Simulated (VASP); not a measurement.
# TiH2 (I4/mmm) in VASP: notebook

Runs on TiH2. Level: PBE. Tasks: single point.

Program: VASP 6.6.1. These are calculated values, not measurements. Logs are shortened: lines on timing, memory, paths and dates and some standing lists are left out, and cuts for length are marked.

## 1. The crystal as given

Symmetry: I4/mmm, No. 139, tetragonal system. Conventional cell: a = 3.193 Å, b = 3.193 Å, c = 4.267 Å, α = 90.00°, β = 90.00°, γ = 90.00°. Around Ti (site symmetry 4/mmm) lie 8 H at 1.92 Å. H (site symmetry -4m2) has 4 Ti at 1.92 Å and 2 H at 2.13 Å as nearest neighbours.

## 2. Single point, PBE

File INCAR:

```
SYSTEM = TiH2
  PREC = Accurate
  ENCUT = 500
  EDIFF = 1E-6
  ISMEAR = -1
  SIGMA = 0.15
  LREAL = .False.
  LASPH = .True.
  NELM = 100
  ALGO = Normal
  ISIF = 2
  LWAVE = .False.
  LCHARG = .False.
  GGA = PE
  NBANDS = 14
  ADDGRID = .False.
```

File KPOINTS:

```
Automatic mesh
0
Gamma
  4 4 4
  0 0 0
```

File POSCAR:

```
TiH2
1.0
   -1.5965000000      1.5965000000      2.1335000000
    1.5965000000     -1.5965000000      2.1335000000
    1.5965000000      1.5965000000     -2.1335000000
Ti H
1 2
Direct
    0.0000000000      0.0000000000      0.0000000000
    0.2500000000      0.7500000000      0.5000000000
    0.7500000000      0.2500000000      0.5000000000
```

Potentials or basis: VASP PAW PBE potentials, release 64 (Ti_sv, H).

Run with:

```console
> cat potpaw_PBE.64/Ti_sv/POTCAR potpaw_PBE.64/H/POTCAR > POTCAR
> mpirun -np 1 vasp_std > vasp.out
```

OUTCAR:

```text
SYSTEM = TiH2
   PREC = Accurate
   ENCUT = 500
   EDIFF = 1E-6
   ISMEAR = -1
   LREAL = .False.
   LASPH = .True.
   NELM = 100
   ISIF = 2
   GGA = PE

 Found     13 irreducible k-points:

 Following reciprocal coordinates:
            Coordinates               Weight
  0.000000  0.000000  0.000000      1.000000
  0.250000  0.000000  0.000000      8.000000
  0.500000  0.000000  0.000000      4.000000
  0.250000  0.250000  0.000000      8.000000
  0.500000  0.250000  0.000000     16.000000
 -0.250000  0.250000  0.000000      4.000000
   k-points           NKPTS =     13   k-points in BZ     NKDIM =     13   number of bands    NBANDS=     14
   number of dos      NEDOS =    301   number of ions     NIONS =      3
   total plane-waves  NPLWV =  13824
   dimension x,y,z NGX =    24 NGY =   24 NGZ =   24
   dimension x,y,z NGXF=    48 NGYF=   48 NGZF=   48
   ions per type =               1   2
   NGX,Y,Z   is equivalent  to a cutoff of  12.84, 12.84, 12.84 a.u.
   NGXF,Y,Z  is equivalent  to a cutoff of  25.69, 25.69, 25.69 a.u.
 SYSTEM =  TiH2
   PREC   = accura    normal or accurate (medium, high low for compatibility)
   ISTART =      0    job   : 0-new  1-cont  2-samecut
   ICHARG =      2    charge: 1-file 2-atom 10-const
   ISPIN  =      1    spin polarized calculation?
   LNONCOLLINEAR =      F non collinear calculations
   LSORBIT =      F    spin-orbit coupling
   LASPH  =      T    aspherical Exc in radial PAW
   ENCUT  =  500.0 eV  36.75 Ry    6.06 a.u.   5.66  5.66  5.66*2*pi/ulx,y,z
   NELM   =    100;   NELMIN=  2; NELMDL= -5     # of ELM steps
   EDIFF  = 0.1E-05   stopping-criterion for ELM
   LREAL  =      F    real-space projection
   EDIFFG = 0.1E-04   stopping-criterion for IOM
   NSW    =      0    number of steps for IOM
   IBRION =     -1    ionic relax: 0-MD 1-quasi-New 2-CG
   NFREE  =      0    steps in history (QN), initial steepest desc. (CG)
   ISIF   =      2    stress and relaxation
   ISYM   =      2    0-nonsym 1-usesym 2-fastsym
   POTIM  = 0.5000    time-step for ionic-motion
   TEBEG  =    0.0;   TEEND  =   0.0 temperature during run
   PSTRESS=    0.0 pullay stress
   NELECT =      14.0000    total number of electrons
   NUPDOWN=      -1.0000    fix difference up-down
   EMIN   =  10.00;   EMAX   =-10.00  energy-range for DOS
   EFERMI =   0.00;   METHOD = LEGACY
   ISMEAR =    -1;   SIGMA  =   0.15  broadening in eV -4-tet -1-fermi 0-gaus
   EFERMI_NEDOS =   21; number of points for ismear=-14 and -15
   IALGO  =     38    algorithm
   IMIX   =      4    mixing-type and parameters
     AMIX     =   0.40;   BMIX     =  1.00
     AMIX_MAG =   1.60;   BMIX_MAG =  1.00
  volume/ion in A,a.u.               =       7.25        48.93
  Fermi-wavevector in a.u.,A,eV,Ry     =   1.413472  2.671076 27.183139  1.997904
  Thomas-Fermi vector in A             =   2.535114
   LORBIT       =      0    0 simple, 1 ext, 2 COOP (PROOUT), +10 PAW based schemes
   GGA     = PE    functional components
   LHFCALC =     F    Hartree Fock is set to
   AEXX    =    0.0000 exact exchange contribution
   IVDW    =     0    specifies the selected vdW correction
   LEPSILON=     F    determine dielectric tensor
   LRPA    =     F    only Hartree local field effects (RPA)
 non-spin polarized calculation
  energy-cutoff  :      500.00
  volume of cell :       21.75
 maximum number of plane-waves:       564
 NGX is ok and might be reduce to    24
   NGX = 11   NGY = 11   NGZ = 11

 number of electron      14.0000000 magnetization

 Free energy of the ion-electron system (eV)
  ---------------------------------------------------
  ext. energy  EPLUGINS =         0.00000000
  ---------------------------------------------------
  free energy    TOTEN  =       -16.11934338 eV

  energy without entropy =      -16.02880442  energy(sigma->0) =      -16.07407390

 E-fermi :   7.7690     XC(G=0): -11.5321

 val. band max:        7.6864128858   @ k =   0.0000   0.0000   0.0000
 cond. band min:       7.8131276720   @ k =   0.5000   0.0000   0.0000
 fundamental gap:      0.1267147862
 Fermi energy:         7.7690337063

 k-point     1 :       0.0000    0.0000    0.0000
  band No.  band energies     occupation
      1     -49.5064      2.00000
      2     -25.5878      2.00000
      3     -25.5878      2.00000
      4     -25.5807      2.00000
      5      -2.7922      2.00000
      6       7.3964      1.84606
      7       7.3964      1.84606
      8       7.6864      1.26864
      9       8.2253      0.09112
     10       9.0139      0.00050
     11       9.4093      0.00004
     12      21.8663      0.00000
     13      23.2927      0.00000
     14      23.2927      0.00000

 k-point     2 :       0.2500    0.0000    0.0000
  band No.  band energies     occupation
      1     -49.4783      2.00000
      2     -25.7835      2.00000
      3     -25.6193      2.00000
      4     -25.6011      2.00000
      5      -1.4038      2.00000
      6       3.9929      2.00000
      7       7.6363      1.41554
      8       7.9531      0.45348
      9       9.1468      0.00021
     10       9.2817      0.00008
     11      12.2985      0.00000
     12      17.0343      0.00000
     13      20.8739      0.00000
     14      23.0535      0.00000

 k-point     3 :       0.5000    0.0000    0.0000
  band No.  band energies     occupation
      1     -49.4500      2.00000
      2     -25.9755      2.00000
      3     -25.6504      2.00000
      4     -25.6187      2.00000
      5       0.4435      2.00000
      6       2.5438      2.00000
      7       7.3790      1.86178
      8       7.8131      0.85407
      9       9.9204      0.00000
     10      10.1062      0.00000
     11      12.4904      0.00000
     12      14.5560      0.00000
     13      20.7683      0.00000
     14      20.9526      0.00000

 k-point     4 :       0.2500    0.2500    0.0000
  band No.  band energies     occupation
      1     -49.4501      2.00000
      2     -25.8719      2.00000
      3     -25.7467      2.00000
      4     -25.6271      2.00000
      5       0.4672      2.00000
      6       2.5732      2.00000
      7       6.8439      1.99582
      8       8.5821      0.00881
      9       8.8710      0.00129
     10      10.5812      0.00000
     11      13.0053      0.00000
     12      15.4504      0.00000
     13      17.5156      0.00000
     14      21.2223      0.00000

 k-point     5 :       0.5000    0.2500    0.0000
  band No.  band energies     occupation
      1     -49.4427      2.00000
      2     -25.9094      2.00000
      3     -25.7383      2.00000
      4     -25.6643      2.00000
      5       1.1125      2.00000
      6       2.3613      2.00000
      7       6.1844      1.99995
      8       8.6656      0.00506
      9      10.0137      0.00000
     10      10.2570      0.00000
     11      12.7046      0.00000
     12      15.4798      0.00000
     13      16.9321      0.00000
     14      18.3421      0.00000

 k-point     6 :      -0.2500    0.2500    0.0000
  band No.  band energies     occupation
      1     -49.4709      2.00000
      2     -25.7844      2.00000
      3     -25.6499      2.00000
      4     -25.6374      2.00000
      5      -0.9476      2.00000
      6       3.5121      2.00000
      7       7.4486      1.78876
      8       8.4666      0.01893
      9       8.5182      0.01346
     10       9.6873      0.00001
     11      13.1256      0.00000
     12      17.3876      0.00000
     13      19.0450      0.00000
     14      19.6124      0.00000

 [... further k-points ...]

------------------------ aborting loop because EDIFF is reached ----------------------------------------

  FORCE on cell =-STRESS in cart. coord.  units (eV):
  Direction    XX          YY          ZZ          XY          YZ          ZX
  --------------------------------------------------------------------------------------
  -------------------------------------------------------------------------------------
  Total       -0.1214948     -0.1214948     -0.0973615      0.0000000     -0.0000000      0.0000000
  in kB       -8.9490669     -8.9490669     -7.1714585      0.0000000     -0.0000000      0.0000000
  external PRESSURE =      -8.3565308 kB  Pullay stress =       0.0000000 kB

 VOLUME and BASIS-vectors are now :
 -----------------------------------------------------------------------------
  energy-cutoff  :      500.00
  volume of cell :       21.75
      direct lattice vectors                 reciprocal lattice vectors
    -1.596500000  1.596500000  2.133500000     0.000000000  0.313185092  0.234356691
     1.596500000 -1.596500000  2.133500000     0.313185092  0.000000000  0.234356691
     1.596500000  1.596500000 -2.133500000     0.313185092  0.313185092  0.000000000

 POSITION                                       TOTAL-FORCE (eV/Angst)
 -----------------------------------------------------------------------------------
      0.00000      0.00000      0.00000         0.000000      0.000000      0.000000
      1.59650     -0.00000      1.06675         0.000000     -0.000000      0.000000
     -0.00000      1.59650      1.06675        -0.000000      0.000000     -0.000000
 -----------------------------------------------------------------------------------
    total drift:                                0.000000      0.000000      0.000000

  FREE ENERGIE OF THE ION-ELECTRON SYSTEM (eV)
  ---------------------------------------------------
  free  energy   TOTEN  =       -16.1193433752 eV

  energy  without entropy=      -16.0288044225  energy(sigma->0) =      -16.07407390
```

Run time: 4.6 s. Hardware: 1 thread of AMD EPYC 7R13 (Zen 3), shared host; peak memory 0.11 GiB.

These settings aren't checked as converged: the numbers below hold their error.

What came out:

```yaml
Free_energy: -16.1193 eV
Pressure: -0.8 GPa
Band_gap_on_the_k_mesh: none (metal or under the smearing width)
```

Caveat: the k mesh is coarse (spacing up to 0.70 Å⁻¹), so the values aren't converged.

## 3. Single point, PBE

Edit INCAR of step 2 so:

```diff
@@ -2,3 +2,3 @@
   PREC = Accurate
-  ENCUT = 500
+  ENCUT = 350
   EDIFF = 1E-6
```

File KPOINTS:

```
Automatic mesh
0
Gamma
  5 5 5
  0 0 0
```

POSCAR is that of step 2.

Potentials or basis: VASP PAW PBE potentials, release 64 (Ti_sv, H).

Run with:

```console
> cat potpaw_PBE.64/Ti_sv/POTCAR potpaw_PBE.64/H/POTCAR > POTCAR
> mpirun -np 1 vasp_std > vasp.out
```

Run time: 3.9 s. Hardware: 1 thread of AMD EPYC 7R13 (Zen 3), shared host; peak memory 0.09 GiB.

The run converged, but some of its settings lie outside the range that counts as converged, so its numbers aren't taken as properties of the crystal.

What came out:

| Item | Value |
| --- | --- |
| Free energy | -16.0984 eV |
| Pressure | -2.4 GPa |
| Band gap on the k mesh | none (metal or under the smearing width) |

Caveat: the k mesh is coarse (spacing up to 0.56 Å⁻¹), so the values aren't converged.

## 4. Single point, PBE

Edit INCAR of step 3 so:

```diff
@@ -2,3 +2,3 @@
   PREC = Accurate
-  ENCUT = 350
+  ENCUT = 600
   EDIFF = 1E-6
```

File KPOINTS:

```
Automatic mesh
0
Gamma
  4 4 4
  0 0 0
```

POSCAR is that of step 3.

Potentials or basis: VASP PAW PBE potentials, release 64 (Ti_sv, H).

Run with:

```console
> cat potpaw_PBE.64/Ti_sv/POTCAR potpaw_PBE.64/H/POTCAR > POTCAR
> mpirun -np 1 vasp_std > vasp.out
```

OUTCAR:

```text
SYSTEM = TiH2
   PREC = Accurate
   ENCUT = 600
   EDIFF = 1E-6
   ISMEAR = -1
   LREAL = .False.
   LASPH = .True.
   NELM = 100
   ISIF = 2
   GGA = PE

 Found     13 irreducible k-points:

 Following reciprocal coordinates:
            Coordinates               Weight
  0.000000  0.000000  0.000000      1.000000
  0.250000  0.000000  0.000000      8.000000
  0.500000  0.000000  0.000000      4.000000
  0.250000  0.250000  0.000000      8.000000
  0.500000  0.250000  0.000000     16.000000
 -0.250000  0.250000  0.000000      4.000000
[... 182 lines left out ...]
  --------------------------------------------------------------------------------------
  -------------------------------------------------------------------------------------
  Total       -0.0981520     -0.0981520     -0.0730492      0.0000000      0.0000000      0.0000000
  in kB       -7.2296834     -7.2296834     -5.3806579      0.0000000      0.0000000      0.0000000
  external PRESSURE =      -6.6133415 kB  Pullay stress =       0.0000000 kB

 VOLUME and BASIS-vectors are now :
 -----------------------------------------------------------------------------
  energy-cutoff  :      600.00
  volume of cell :       21.75
      direct lattice vectors                 reciprocal lattice vectors
    -1.596500000  1.596500000  2.133500000     0.000000000  0.313185092  0.234356691
     1.596500000 -1.596500000  2.133500000     0.313185092  0.000000000  0.234356691
     1.596500000  1.596500000 -2.133500000     0.313185092  0.313185092  0.000000000

 POSITION                                       TOTAL-FORCE (eV/Angst)
 -----------------------------------------------------------------------------------
      0.00000      0.00000      0.00000         0.000000     -0.000000     -0.000000
      1.59650     -0.00000      1.06675         0.000000     -0.000000      0.000000
     -0.00000      1.59650      1.06675        -0.000000      0.000000     -0.000000
 -----------------------------------------------------------------------------------
    total drift:                               -0.000000     -0.000000      0.000000

  FREE ENERGIE OF THE ION-ELECTRON SYSTEM (eV)
  ---------------------------------------------------
  free  energy   TOTEN  =       -16.1214466447 eV

  energy  without entropy=      -16.0309044180  energy(sigma->0) =      -16.07617553
```

OSZICAR:

```text
N       E                     dE             d eps       ncg     rms          rms(c)
DAV:   1     0.108607956534E+03    0.10861E+03   -0.76463E+03   364   0.126E+03
DAV:   2    -0.129993820932E+02   -0.12161E+03   -0.11805E+03   376   0.326E+02
DAV:   3    -0.185723885068E+02   -0.55730E+01   -0.55371E+01   516   0.705E+01
DAV:   4    -0.186569697390E+02   -0.84581E-01   -0.84525E-01   402   0.766E+00
DAV:   5    -0.186595813362E+02   -0.26116E-02   -0.26114E-02   444   0.100E+00    0.136E+01
DAV:   6    -0.162128001459E+02    0.24468E+01   -0.31993E+00   388   0.304E+01    0.289E+00
DAV:   7    -0.161298782445E+02    0.82922E-01   -0.32642E-01   470   0.481E+00    0.138E+00
DAV:   8    -0.161220313615E+02    0.78469E-02   -0.67583E-02   440   0.384E+00    0.720E-01
DAV:   9    -0.161224135708E+02   -0.38221E-03   -0.11024E-02   474   0.153E+00    0.255E-01
DAV:  10    -0.161214468699E+02    0.96670E-03   -0.19886E-03   438   0.713E-01    0.356E-02
DAV:  11    -0.161214513166E+02   -0.44467E-05   -0.10337E-04   418   0.108E-01    0.119E-02
DAV:  12    -0.161214472732E+02    0.40435E-05   -0.42677E-06   418   0.317E-02    0.653E-03
DAV:  13    -0.161214466447E+02    0.62843E-06   -0.66272E-07   298   0.111E-02
   1 F= -.16121447E+02 E0= -.16076176E+02  d E =-.905422E-01
```

It took 6.7 s on 1 thread of AMD EPYC 7R13 (Zen 3), shared host; peak memory 0.12 GiB.

These settings aren't checked as converged: the numbers below hold their error.

Results:

```yaml
Free_energy: -16.1214 eV
Pressure: -0.7 GPa
Band_gap_on_the_k_mesh: none (metal or under the smearing width)
```

Caveat: the k mesh is coarse (spacing up to 0.70 Å⁻¹), so the values aren't converged.

## 5. Single point, PBE

Edit INCAR of step 4 so:

```diff
@@ -2,3 +2,3 @@
   PREC = Accurate
-  ENCUT = 600
+  ENCUT = 400
   EDIFF = 1E-6
```

File KPOINTS:

```
Automatic mesh
0
Gamma
  5 5 5
  0 0 0
```

POSCAR is that of step 4.

Run with:

```console
> cat potpaw_PBE.64/Ti_sv/POTCAR potpaw_PBE.64/H/POTCAR > POTCAR
> mpirun -np 1 vasp_std > vasp.out
```

Run time: 4 s. Hardware: 1 thread of AMD EPYC 7R13 (Zen 3), shared host; peak memory 0.09 GiB.

The run converged, but some of its settings lie outside the range that counts as converged, so its numbers aren't taken as properties of the crystal.

Results:

```
Free energy            : -16.1123 eV
Pressure               : -1.8 GPa
Band gap on the k mesh : none (metal or under the smearing width)
```

Caveat: the k mesh is coarse (spacing up to 0.56 Å⁻¹), so the values aren't converged.
